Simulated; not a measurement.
# SrFeO3 (Pm-3m): seeking the equilibrium cell, part 2 of 2

Where does the pressure of SrFeO3 (Pm-3m) vanish?

DFT PBE, scalar-relativistic, plane waves, PAW.

## 4. A new volume, run 3

Contents of input.yaml:

```yaml
crystal:
  lattice:
    - [3.8496237486, 0.0, 0.0]
    - [0.0, 3.8496237486, 0.0]
    - [0.0, 0.0, 3.8496237486]
  atoms:
    - { symbol: Sr, position: [0.0, 0.0, 0.0] }
    - { symbol: Fe, position: [0.5, 0.5, 0.5], spin: 3.08 }
    - { symbol: O, position: [0.0, 0.5, 0.5] }
    - { symbol: O, position: [0.5, 0.0, 0.5] }
    - { symbol: O, position: [0.5, 0.5, 0.0] }
basis:
  ecutwfc: 420
  ecutrho_ratio: 4
kpoints:
  mp_grid: { grid: [8, 8, 8] }
hamiltonian:
  xc: pbe
scf:
  occupations: { method: gaussian, width: 0.05 }
output:
  forces: true
  stress: true
  eigenvalues: true
  populations: true
magnetization:
  spin_polarized: true
```

The run is started by

```sh
> dft run input.yaml --threads 2 --pin off --max-ram 5120MiB --backend cpu --events-out ev --progress --plain --runs-dir out
```

Output:

```text
Warning: RAYON_NUM_THREADS=2 ignored (pool sized by the plan → 2); use --threads N
Engine: dft, x86_64-unknown-linux-gnu
Pseudopotentials: kind: paw
Pseudopotential: Sr, paw, valence charge 10, recommended cutoff 420 eV (normal), Sr.paw
Pseudopotential: Fe, paw, valence charge 16, recommended cutoff 420 eV (normal), Fe.paw
Pseudopotential: O, paw, valence charge 6, recommended cutoff 420 eV (normal), O.paw
Functional definition: PBE
  parameter kappa = 0.804
  parameter beta = 0.06672455060314922
  exchange = pbe_x(kappa = kappa, mu = beta*pi^2/3)
  correlation = pbe_c(beta = beta)
Crystal: 5 atoms, lattice volume = 57.050 Å³
Basis set: ecut = 420 eV, 1141 PW (Γ), exchange–correlation on 54×54×54 points (8 copies of the dense FFT grid, shifted against one another)
Bands: 29, of which v1, the nominal top of the filled ones, is band 22 counted from 1 (21 counted from 0)
Symmetry: 48 space group operations
Space group: Pm-3m (ITA 221), of the structure as read, at distance tolerance 3.8e-5 Å
Magnetic group: BNS 221.92 (UNI 1594), of the structure as read, at distance tolerance 3.8e-5 Å
k-points: 35 of 512
Non-local potential: Sr, projectors of the file, l = 0: 3, l = 1: 2, l = 2: 2
Non-local potential: Fe, projectors of the file, l = 0: 3, l = 1: 2, l = 2: 3, l = 3: 1
Non-local potential: O, projectors of the file, l = 0: 2, l = 1: 2, l = 2: 1
PAW form: soft (Blöchl's): semilocal exchange-correlation on the pseudo side does not see the compensation charge
PAW one-centre angular grid: Sr, 110 points (default); XC on 64 Gauss nodes
PAW one-centre angular grid: Fe, 590 points (default); XC on 64 Gauss nodes
PAW one-centre angular grid: O, 110 points (default); XC on 64 Gauss nodes
Initial density: superposition of atomic densities (chi_scale 0.1, normalization cell, long waves kept (reshape's long-wave potential 0.00 eV rms))
Starting moments: Σ|m| = 3.08 μB on 1 of 5 sites
Initial wavefunctions: pseudopotential atomic-orbital guess
Functional: x = pbe(κ = 0.804, μ = 0.2195149727645171), c = pbe(β = 0.06672455060314922)
SCF iter   1: F=—  HF=-9730.045902 eV  |F-HF|=—  |Δ(HF+E_count)|=         —  Δρ=4.72e-2 (↑4.39e-2 ↓4.72e-2)  dr2=1.80e0  dr2_m=6.31e-1  M=3.640 μB ∫|m|=3.696 μB  β_m=0.30  ethr=3.10e-3  ⟨swp⟩=7.5  Hψ=9976  notcnv=0
Mixer restart at iter 1: flushing history
preconditioner: auto → Kerker (q_TF=auto, 2.613 Å⁻¹)  [metal: Δε(μ)=0.015 eV  Ē_g=12.617 eV  σ=0.050 eV  W_gap=0.17  n_scr=18 (ndim 8)  ℏωp=28.7 eV  f_vac=0.000  D(μ)=1.80/eV (n_scr^D=18)]
spin=Collinear: Kerker preconditioning applied to the charge; magnetization (m = ρ↑ − ρ↓) channel mixes plain (no charge-response kernel on spin).
SCF iter   2: F=—  HF=-9729.795665 eV  |F-HF|=—  |Δ(HF+E_count)|=   2.50e-1  Δρ=3.34e-2 (↑3.17e-2 ↓3.34e-2)  dr2=1.10e0  dr2_m=3.19e-1  M=3.641 μB ∫|m|=3.700 μB  β_m=0.65  ethr=3.10e-3  ⟨swp⟩=2.1  Hψ=2913  notcnv=0  defer=151
SCF iter   3: F=—  HF=-9729.538878 eV  |F-HF|=—  |Δ(HF+E_count)|=   2.57e-1  Δρ=9.08e-3 (↑4.93e-3 ↓9.08e-3)  dr2=8.54e-2  dr2_m=1.17e-2  M=3.641 μB ∫|m|=3.705 μB  β_m=0.75  ethr=2.49e-3  ⟨swp⟩=2.7  Hψ=3735  notcnv=0  defer=158
SCF iter   4: F=—  HF=-9729.557813 eV  |F-HF|=—  |Δ(HF+E_count)|=         —  Δρ=5.21e-3 (↑5.21e-3 ↓3.72e-3)  dr2=2.08e-2  dr2_m=6.22e-3  M=3.641 μB ∫|m|=3.699 μB  β_m=0.75  ethr=1.94e-4  ⟨swp⟩=3.5  Hψ=4070  notcnv=0  defer=155
Mixer restart at iter 4: flushing history
SCF iter   5: F=—  HF=-9729.556526 eV  |F-HF|=—  |Δ(HF+E_count)|=   1.29e-3  Δρ=3.89e-3 (↑1.74e-3 ↓3.89e-3)  dr2=1.35e-2  dr2_m=1.60e-3  M=3.641 μB ∫|m|=3.697 μB  β_m=0.88  ethr=4.73e-5  ⟨swp⟩=2.6  Hψ=3640  notcnv=0  defer=155
SCF iter   6: F=—  HF=-9729.557310 eV  |F-HF|=—  |Δ(HF+E_count)|=   7.84e-4  Δρ=2.53e-3 (↑2.53e-3 ↓1.24e-3)  dr2=4.98e-3  dr2_m=2.95e-4  M=3.641 μB ∫|m|=3.696 μB  β_m=0.83  ethr=3.08e-5  ⟨swp⟩=2.0  Hψ=3881  notcnv=0  defer=155
SCF iter   7: F=—  HF=-9729.556499 eV  |F-HF|=—  |Δ(HF+E_count)|=   8.11e-4  Δρ=5.75e-4 (↑2.58e-4 ↓5.75e-4)  dr2=2.53e-4  dr2_m=2.18e-5  M=3.641 μB ∫|m|=3.696 μB  β_m=0.92  ethr=1.13e-5  ⟨swp⟩=2.1  Hψ=3558  notcnv=0  defer=155
SCF iter   8: F=—  HF=-9729.556698 eV  |F-HF|=—  |Δ(HF+E_count)|=   1.99e-4  Δρ=3.04e-4 (↑1.62e-4 ↓3.04e-4)  dr2=1.17e-4  dr2_m=4.48e-6  M=3.641 μB ∫|m|=3.696 μB  β_m=0.96  ethr=5.76e-7  ⟨swp⟩=2.3  Hψ=3194  notcnv=0  defer=155
SCF iter   9: F=—  HF=-9729.556681 eV  |F-HF|=—  |Δ(HF+E_count)|=   1.67e-5  Δρ=1.07e-4 (↑7.67e-5 ↓1.07e-4)  dr2=1.06e-5  dr2_m=5.29e-7  M=3.641 μB ∫|m|=3.696 μB  β_m=0.95  ethr=2.65e-7  ⟨swp⟩=2.0  Hψ=3453  notcnv=0  defer=155
SCF iter  10: F=—  HF=-9729.557171 eV  |F-HF|=—  |Δ(HF+E_count)|=   4.90e-4  Δρ=3.12e-5 (↑1.65e-5 ↓3.12e-5)  dr2=6.39e-7  dr2_m=8.44e-8  M=3.641 μB ∫|m|=3.696 μB  β_m=0.92  ethr=2.41e-8  ⟨swp⟩=2.0  Hψ=3524  notcnv=0  defer=155
SCF iter  11: F=—  HF=-9729.557171 eV  |F-HF|=—  |Δ(HF+E_count)|=   2.34e-7  Δρ=5.49e-6 (↑3.84e-6 ↓5.49e-6)  dr2=1.66e-8  dr2_m=2.53e-9  M=3.641 μB ∫|m|=3.696 μB  β_m=0.96  ethr=1.45e-9  ⟨swp⟩=2.1  Hψ=3159  notcnv=0  defer=155
SCF iter  12: F=-9729.557171 eV  HF=-9729.557171 eV  |F-HF|=2.49e-9  |Δ(HF+E_count)|=   2.32e-8  Δρ=1.62e-6 (↑7.77e-7 ↓1.62e-6)  dr2=3.44e-9  dr2_m=1.15e-10  M=3.641 μB ∫|m|=3.696 μB  ethr=3.76e-11  ⟨swp⟩=8.7  Hψ=8735  notcnv=0
SCF 1 converged in 12 iterations: F = -9729.557171 eV  dr2 = 3.44e-9
the search or the solves at the SCF's close seem to have found levels that the self-consistency loop had missed (the run counts 1). By its estimate they hold under 1e-12 electrons; where the run keeps them, the occupations were computed again with them
SCF converged after 12 iterations
Magnetization: 3.6406 μB (23.8203 up, 20.1797 down)
Absolute magnetization: 3.7003 μB (∫|ρ↑−ρ↓|, with the PAW one-centre terms)
Spin contamination: 0.0517 ħ² per cell (⟨S²⟩ above its minimum at these occupations)
Per-site moments (μB) at R_I (Å): [(0.009059786678071042, 1.122864211281383), (2.800189599769892, 0.7939848981487501), (0.16558629341154535, 0.7939848981487501), (0.16558629341154546, 0.7939848981487501), (0.1655862934115453, 0.7939848981487501)]
Free energy (F): -9729.557171 eV
Harris-Foulkes:  -9729.557171 eV  (|F-HF|=2.49e-9)
Internal energy: -9729.554975 eV  (E = F + TS)
E sigma→0 (E₀):  -9729.556073 eV
Entropy (-TS):   -0.002196 eV (-0.439 meV/atom)
Fermi energy:    10.708248 eV
--- Per-component energies (eV) ---
  E_band       = -361.986717
  E_kinetic    = 1113.141124
  E_local      = -4375.607353  (includes V_loc(G=0)·N_el)
  E_nonlocal   = 563.452320
  E_hartree    = 1685.479991
  E_xc         = -512.765070
  E_vxc        = -596.639444  (∫ρ·V_xc dr)
  E_paw        = -4530.220274  (= ΣΔE_a)
  E_vpaw       = -437.299322  (= ΣTr[D̂ρ^β])
  E_aug_tail   = 0.008835  (compensation charges beyond the density's cutoff)
  E_ewald      = -3673.044548
  E_smearing   = -0.002196  (= −TS)
  E_closure    = -0.000000  (closes the sum)
  Σ components = -9729.557171   (vs F -9729.557171, Δ=0.00e0)
--- Forces (eV/Å), atoms counted from 1 ---
  atom   1  Sr    -0.00000000     0.00000000     0.00000000
  atom   2  Fe     0.00000000    -0.00000000    -0.00000000
  atom   3  O      0.00000000     0.00000000     0.00000000
  atom   4  O      0.00000000    -0.00000000     0.00000000
  atom   5  O      0.00000000     0.00000000    -0.00000000
  max |Σ_I F_I| component: 1.04e-28 eV/Å
--- Stress (GPa, compression-positive) ---
        0.002935      -0.000000       0.000000
       -0.000000       0.002935       0.000000
        0.000000       0.000000       0.002935
  P = ⅓ Tr σ = 0.0029 GPa (0.029 kbar)
--- Band table (eV; the first three rows and the last of 70) ---
  k-point 0 ↑: bands = ["-79.5043", "-45.4819", "-45.4819", "-45.4819", "-22.2056", "-7.9595", "-6.4870", "-6.4870", "-4.2156", "-4.2156", "-4.2156", "6.2311", "6.2311", "6.2311", "7.0479", "7.0479", "7.0479", "8.5117", "8.5117", "8.8059", "8.8059", "8.8059", "9.5504", "9.5504", "9.5504", "15.8729", "15.8729", "16.7631", "18.5226"]
  k-point 1 ↑: bands = ["-79.5043", "-45.4822", "-45.4819", "-45.4819", "-22.2012", "-7.9504", "-6.5455", "-6.4810", "-4.2057", "-4.2057", "-4.1205", "5.8219", "6.2051", "6.2051", "6.9293", "6.9293", "7.0514", "8.3531", "8.5095", "8.6775", "8.8892", "8.8892", "9.5564", "9.5564", "9.9031", "16.1364", "16.1466", "17.1317", "18.5459"]
  k-point 2 ↑: bands = ["-79.5043", "-45.4828", "-45.4818", "-45.4818", "-22.1907", "-7.9461", "-6.6396", "-6.4662", "-4.1814", "-4.1814", "-3.9186", "5.0614", "6.1517", "6.1517", "6.6699", "6.6699", "7.0598", "7.9709", "8.3750", "8.5220", "9.0105", "9.0105", "9.6204", "9.6204", "10.5496", "16.8056", "16.8315", "18.1172", "18.6043"]
  k-point 34 ↓: bands = ["-75.9083", "-41.9820", "-41.9820", "-41.9820", "-22.1203", "-6.3351", "-6.3351", "-6.3351", "-4.4969", "-4.4969", "-4.4969", "4.0158", "5.6160", "5.6160", "6.5256", "6.5256", "6.5256", "10.3980", "10.3980", "10.3980", "12.1933", "12.1933", "12.1933", "15.1829", "15.1829", "17.5141", "17.5141", "17.5141", "20.3958"]
--- Löwdin populations: 5 sites ---
  site symbol       q [e]    m [muB]
     0     Sr      8.2895     0.0122
     1     Fe     14.7000     2.8636
     2      O      6.8868     0.2470
     3      O      6.8868     0.2470
     4      O      6.8868     0.2470
  spilling = 0.007958 (of n_electrons = 44.000000)
```

Wall time 3.8 s (2 threads of Intel Xeon Platinum 8488C (Sapphire Rapids), shared host); peak memory 0.52 GiB.

Read off: volume 11.410 Å³/atom, pressure 0.00 GPa, metallic, moments in the atoms' spheres Fe 2.80; O 0.17 μB.

## 5. The runs together

| run | functional | volume (Å³/atom) | pressure (GPa) | energy from the first of its functional (meV/atom) | k mesh |
| --- | --- | --- | --- | --- | --- |
| 1 | PBE | 11.226 | 2.66 | 0.0 | 8×8×8 |
| 2 | PBE | 11.425 | -0.20 | -1.5 | 8×8×8 |
| 3 | PBE | 11.410 | 0.00 | -1.5 | 8×8×8 |

## 6. What came out

This closing draws on all 2 parts. Changes of volume or cell count from the first structure of part 1.

| quantity | value |
| --- | --- |
| volume | 11.410 Å³/atom |
| pressure | 0.00 GPa |
| conventional cell | a = 3.850 Å, b = 3.850 Å, c = 3.850 Å, α = 90.00°, β = 90.00°, γ = 90.00° |
| gap on the mesh | none (metal) |
| moments in the spheres | Fe 2.80; O 0.17 μB |

What this shows: The volume went from 11.23 to 11.41 Å³/atom (+1.6 %), where 0.00 GPa is left. Only the order of the starting moments is followed; others weren't tried in this session.
